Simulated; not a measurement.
This TeO2 structure is the end of a relaxation. It was relaxed at this level from a Materials Project cell.

The calculation used an electronic-structure code, DFT PBE, scalar-relativistic, plane waves, PAW. Cutoff 420 eV, Γ-centred mesh, Gaussian smearing, no spin polarisation.

```cif
data_structure
_symmetry_space_group_name_H-M 'P 1'
_symmetry_Int_Tables_number 1
_cell_length_a 4.9965
_cell_length_b 4.9965
_cell_length_c 7.6547
_cell_angle_alpha 90.000
_cell_angle_beta 90.000
_cell_angle_gamma 90.000
_cell_volume 191.10
loop_
_atom_site_label
_atom_site_type_symbol
_atom_site_fract_x
_atom_site_fract_y
_atom_site_fract_z
_atom_site_occupancy
Te1 Te 0.03455 0.03455 0.00000 1
Te2 Te 0.46545 0.53455 0.75000 1
Te3 Te 0.53455 0.46545 0.25000 1
Te4 Te 0.96545 0.96545 0.50000 1
O1 O 0.25553 0.14585 0.18990 1
O2 O 0.35415 0.75553 0.93990 1
O3 O 0.64585 0.24447 0.43990 1
O4 O 0.75553 0.35415 0.06010 1
O5 O 0.24447 0.64585 0.56010 1
O6 O 0.74447 0.85415 0.68990 1
O7 O 0.14585 0.25553 0.81010 1
O8 O 0.85415 0.74447 0.31010 1
```

Energies over the elements count from the elements' standard structures at the same level (O₂ as a molecule), with no fitted energy shifts.

(1) Find its symmetry and describe it.

(2) How far does it lie from the elements in energy?

(3) Is it a metal?

Results:

(1) P4_32_12 (No. 96). Conventional cell: a = 4.997 Å, c = 7.655 Å. Te is surrounded by 2 O at 1.91 Å and 2 O at 2.17 Å; around O lie 1 Te at 1.91 Å and 1 Te at 2.17 Å.

(2) −0.976 eV/atom. It lies below the elements, which doesn't yet make it stable against other compounds or structures.

(3) No, the gap on the 6×6×4 mesh is 2.90 eV.

The last run used a 6×6×4 mesh (in the run's order of axes) for its 12-atom cell and Gaussian smearing of 0.02 eV. Spin–orbit coupling, which can matter for Te, is left out. Kohn–Sham gaps at this level usually fall short of measured ones. The missing spin–orbit coupling can work the other way here. The reference form of Te is held partly by dispersion forces, which this level lacks. Symmetry constrained the relaxation, so the result can be a saddle point.

Wall time of the runs with 12 atoms in the input, where recorded: PBE single point, 5.8 s; PBE cell relaxation (2 runs), 51 s to 2.4 min each. They ran on one thread of Intel Xeon 6975P-C (Granite Rapids). Launch command: `dft run input.yaml --threads 1 --pin off --max-ram 2560MiB --backend cpu --events-out ev --progress --plain --runs-dir out`. Each time covers all that its run computed. The hosts were shared with other jobs. The program was a development build.
